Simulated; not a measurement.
What is wrong with this input? (ZrS)

Intended: ZrS, PBE, plane waves and PAW. The input:

```yaml
crystal:
  lattice:
    - [0.0, 4.9605330542, 4.9605330542]
    - [4.9605330542, 0.0, 4.9605330542]
    - [4.9605330542, 4.9605330542, 0.0]
  atoms:
    - { symbol: Zr, position: [0.0, 0.0, 0.0] }
    - { symbol: S, position: [0.5, 0.5, 0.5] }
basis:
  ecutwfc: 420
kpoints:
  mp_grid: { grid: [4, 4, 4] }
hamiltonian:
  xc: pbe
scf:
  occupations: { method: gaussian, width: 0.1 }
  max_iter: 86
output:
  forces: true
  stress: true
  eigenvalues: true
```

Command:

```bash
dft run input.yaml --threads 1 --pin off --max-ram 2560MiB --backend cpu --events-out ev --progress --plain --runs-dir out
```

The program printed (HF is the Harris–Foulkes energy, dr2 the density residual in eV):

```text
Crystal: 2 atoms, lattice volume = 244.127 Å³
Basis set: ecut = 420 eV, 4693 PW (Γ), exchange–correlation on 96×96×96 points (8 copies of the dense FFT grid, shifted against one another)
Bands: 13, of which v1, the nominal top of the filled ones, is band 9 counted from 1 (8 counted from 0)
Symmetry: 48 space group operations
Space group: Fm-3m (ITA 225), of the structure as read, at distance tolerance 6.2e-5 Å
k-points: 8 of 64
Initial density: superposition of atomic densities, corrected by the library's trained network
SCF iter   1: HF=-5077.246802 eV  Δρ=2.72e-2  dr2=8.42e0
automatic band count: the SCF goes on with 17 bands, as 13 were too few: the levels above may hold too much charge
SCF iter   2: HF=-5076.920408 eV  Δρ=1.72e-2  dr2=2.24e0
SCF iter   3: HF=-5076.875635 eV  Δρ=3.97e-3  dr2=1.04e-1
SCF iter   4: HF=-5076.896761 eV  Δρ=6.58e-3  dr2=4.84e-1  recentre
   ...
SCF iter   9: HF=-5076.887490 eV  Δρ=3.30e-5  dr2=1.16e-5
SCF iter  10: HF=-5076.887416 eV  Δρ=2.28e-6  dr2=2.63e-8
SCF iter  11: F=-5076.887416 eV  HF=-5076.887416 eV  Δρ=9.67e-7  dr2=7.50e-9
SCF 1 converged in 11 iterations: F = -5076.887416 eV  dr2 = 7.50e-9
SCF converged after 11 iterations
Free energy (F): -5076.887416 eV
E sigma→0 (E₀):  -5076.809482 eV
Entropy (-TS):   -0.155869 eV (-77.934 meV/atom)
Fermi energy:    -1.810627 eV
--- Forces (eV/Å), atoms counted from 1 ---
  atom   1  Zr    -0.00000000     0.00000000    -0.00000000
  atom   2  S      0.00000000    -0.00000000     0.00000000
--- Stress (GPa, compression-positive) ---
       -2.296071       0.000000       0.000000
        0.000000      -2.296071       0.000000
       -0.000000       0.000000      -2.296071
  P = ⅓ Tr σ = -2.2961 GPa (-22.961 kbar)
```

**Question.** The run converged, but its numbers aren't those of the intended crystal and state. Why?

**Answer.** The fault is lattice vectors in bohr read as angstrom. Every length is 1.89 times too long, so the atoms are nearly free. The cure is the vectors in angstrom.

The change to the input (which also takes the mesh and iteration limit of the reference run):

```diff
 crystal:
   lattice:
-    - [0.0, 4.9605330542, 4.9605330542]
-    - [4.9605330542, 0.0, 4.9605330542]
-    - [4.9605330542, 4.9605330542, 0.0]
+    - [0.0, 2.625, 2.625]
+    - [2.625, 0.0, 2.625]
+    - [2.625, 2.625, 0.0]
 kpoints:
-  mp_grid: { grid: [4, 4, 4] }
+  mp_grid: { grid: [14, 14, 14] }
 scf:
-  max_iter: 86
```

With the mended input the run converges and gives a pressure of -1.62 GPa, no gap. The faulty run's energy lay 5.93 eV per atom higher.

Time of the mended run: 2.4 s on 1 thread of Intel(R) Xeon(R) 6975P-C (Granite Rapids) (shared host), peak memory 0.39 GiB.